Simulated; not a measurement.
Crystal: CrSBr.

```
CELL_PARAMETERS angstrom
3.54046 0.00000 0.00000
0.00000 4.75547 0.00000
0.00000 0.00000 8.39404
ATOMIC_POSITIONS crystal
Br 0.50000 0.50000 0.33404
Br 0.00000 0.00000 0.66596
Cr 0.00000 0.50000 0.12126
Cr 0.50000 0.00000 0.87874
S 0.00000 0.00000 0.07050
S 0.50000 0.50000 0.92950
```

The cell is a database's computed one.

Base run:

| Quantity | Value |
| --- | --- |
| Program | unnamed code |
| Functional | PBEsol |
| Potentials or basis | built-in PAW |
| Cutoff | 420 eV |
| Density cutoff | 1680 eV |
| k mesh | 8 × 6 × 3 |
| Occupations | fermi-dirac, width 0.05 eV |
| Spin | collinear spin, ferromagnetic start |
| Starting moments | [0.0, 0.0, 3.0, 3.0, 0.0, 0.0] μB |

Its results: band gap on the k mesh 0.30 eV, direct; pressure -2.9 GPa; net moment 6.00 μB per cell; site moments Br +0.01; Cr +2.71; S -0.10 μB; largest force 0.342 eV/Å.

**Question.** The run is repeated on the same cell with these changes: hubbard terms from none to Cr d U = 5 eV; hubbard projectors from none to ortho-atomic (the default). What comes out?

**Answer.** Band gap on the k mesh 0.35 eV, indirect (least direct gap 0.46 eV); pressure 1.2 GPa; net moment 6.00 μB per cell; site moments Br -0.11; Cr +3.06; S -0.29 μB; largest force 0.207 eV/Å.

Caveats: odd divisions of the mesh miss points on the zone boundary, where band edges often lie, so the gap on the mesh can be too wide; only a ferromagnetic start was run, and an antiferromagnetic order may lie lower in energy; the PAW data sets come from PBE, with cores solved anew for the run's functional, which leaves a small shift of forces and pressure; the density of states is complete only up to the lowest level of the last band computed; the magnetic or orbital state may not be the lowest (some runs).

A k mesh can miss the band edges.

Not every run made on this cell is shown here.

Time and hardware: of two timed runs behind this (inputs of 6 atoms), the shorter took 46 s of wall time and the longer 53 s, on 2 threads of Arm Neoverse V2. Launch command: `dft run input.yaml --threads 2 --pin off --max-ram 5632MiB --backend cpu --events-out ev --progress --plain --runs-dir out`. The hosts were shared, so the times are rough. The program was a development build.
